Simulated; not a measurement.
Runs of the program on Ac. Symmetry: Fm-3m, No. 225, cubic system. Conventional cell: a = 5.311 Å, b = 5.311 Å, c = 5.311 Å, α = 90.00°, β = 90.00°, γ = 90.00°. Ac (site symmetry m-3m) is surrounded by 12 Ac at 3.76 Å.

```tsv
task	level	potentials or basis	spin	cell	k mesh	cutoff (eV)	smearing	basis error allowed	pressure (GPa)
band structure	PBEsol	all-electron LAPW, inner shells corrected to Dirac's equation	off	as given	9 × 9 × 9	115	fermi-dirac 0.05 eV	0.001 eV/atom	3.8
band structure	PBEsol	all-electron LAPW, scalar-relativistic	off	as given	9 × 9 × 9	115	fermi-dirac 0.05 eV	0.001 eV/atom	3.8
band structure	PBEsol	all-electron LAPW, scalar-relativistic	off	as given	7 × 7 × 7	115	fermi-dirac 0.05 eV	0.001 eV/atom	3.3
band structure	LDA	all-electron LAPW, scalar-relativistic	off	as given	9 × 9 × 9	115	fermi-dirac 0.05 eV	0.001 eV/atom	(a)
relaxation of cell and atoms	PBEsol+D4	all-electron LAPW, relativistic spinors	non-collinear, random start, SOC	relaxed	7 × 7 × 7	-	methfessel-paxton 0.05 eV	0.002 eV/atom	0.0
band structure	PBEsol	all-electron PAW datasets made for the crystal	off	as given	9 × 9 × 9	320	fermi-dirac 0.05 eV	-	3.8
band structure	PBEsol	all-electron LAPW, relativistic spinors	SOC, no magnetisation	as given	7 × 7 × 7	115	fermi-dirac 0.05 eV	0.001 eV/atom	3.5
band structure	PBEsol	all-electron LAPW, non-relativistic	off	as given	9 × 9 × 9	114	fermi-dirac 0.05 eV	0.001 eV/atom	-7.8
```

**Question.** Fill in the values left out.

**Answer.** (a) 2.7.

Caveats: the k mesh is thin for a metal, which can move the energy by tens of meV per atom (some runs); relativity is left out, which matters for the heavier elements (some runs).

Not every run made on this cell is shown here.

Wall times: LDA band structure, 2.3 s; PBEsol band structure (5 runs), 2.5 to 4.6 s each; PBEsol band structure with spin-orbit coupling, 17 s; PBEsol+D4 cell relaxation with spin-orbit coupling, 3.5 min. They ran on 2 threads of various AMD EPYC, Arm Neoverse and Intel Xeon processors. The times give a sense of scale, and aren't a controlled comparison. The hosts were shared with other jobs. The program was a development build.
